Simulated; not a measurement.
**SnSeS under changes of volume**

One of the cells (25.975 Å³/atom); the others are scaled copies at fixed shape and fractional positions:

```
Sn Se S
1.0
     3.76020    0.00000    0.00000
    -1.88010    3.25643    0.00000
     0.00000    0.00000    6.36403
Sn Se S
1 1 1
Direct
  0.33333 0.66667 0.00765
  0.00000 0.00000 0.75771
  0.66667 0.33333 0.23464
```

The cell comes from a database or a generator and needn't be the stable form of this composition.

| Quantity | Value |
| --- | --- |
| Program | unnamed code |
| Functional | r2SCAN |
| Potentials or basis | all-electron LAPW, scalar-relativistic |
| Cutoff | 236 eV (chosen from the basis error) |
| Basis error allowed | 0.002 eV/atom |
| k mesh | 8 × 8 × 4 |
| Occupations | fermi-dirac, width 0.05 eV |
| Spin | no spin polarisation |

| volume (Å³/atom) | energy over the lowest point (meV/atom) | pressure (GPa) | gap on the mesh (eV) | largest force (eV/Å) |
| --- | --- | --- | --- | --- |
| 24.417 | 22.43 | 5.0 | 1.43 | 0.656 |
| 24.936 | 9.45 | 3.1 | 1.38 | 0.412 |
| 25.456 | 2.17 | 1.4 | 1.34 | 0.188 |
| 25.975 | 0.00 | -0.1 | 1.29 | 0.017 |
| 26.495 | 2.40 | -1.4 | 1.25 | 0.206 |
| 27.015 | 8.85 | -2.6 | 1.21 | 0.380 |
| 27.534 | ? | ? | ? | ? |

Q: What does the run at 27.534 Å³/atom give?

A: Energy over the lowest point 18.92 meV/atom; pressure -3.6 GPa; gap on the mesh 1.17 eV; largest force 0.539 eV/Å.

Worked out: A Birch-Murnaghan fit of order 3 (a polynomial in V^(-2/3)) to the other rows has its minimum at 25.95 Å³/atom with B0 = V·E''(V) = 70 GPa and B' = 4.7 at fixed shape and positions, which overstates the stiffness. It gives 18.92 meV/atom at 27.534 Å³/atom, against the run's 18.92, and -dE/dV = -3.6 GPa, against -3.6. A straight line through the other rows of the gap, of slope -2.18 eV per unit of ln V, extrapolates to 1.17 eV, against the run's 1.17.

Energies are extrapolated to zero smearing.

Caveats: spin-orbit coupling is left out, which moves the levels of the heavy elements.

A mesh can miss the band edges.

Cost: 7 timed runs behind this (r2SCAN single point; inputs of 3 atoms) needed 20 to 24 s of wall time each (median 22 s), on 2 threads of Arm Neoverse V2. Launch command: `dft run input.yaml --threads 2 --pin off --max-ram 6144MiB --backend cpu --events-out ev --progress --plain --runs-dir out`. The hosts were shared with other jobs. The program was a development build.
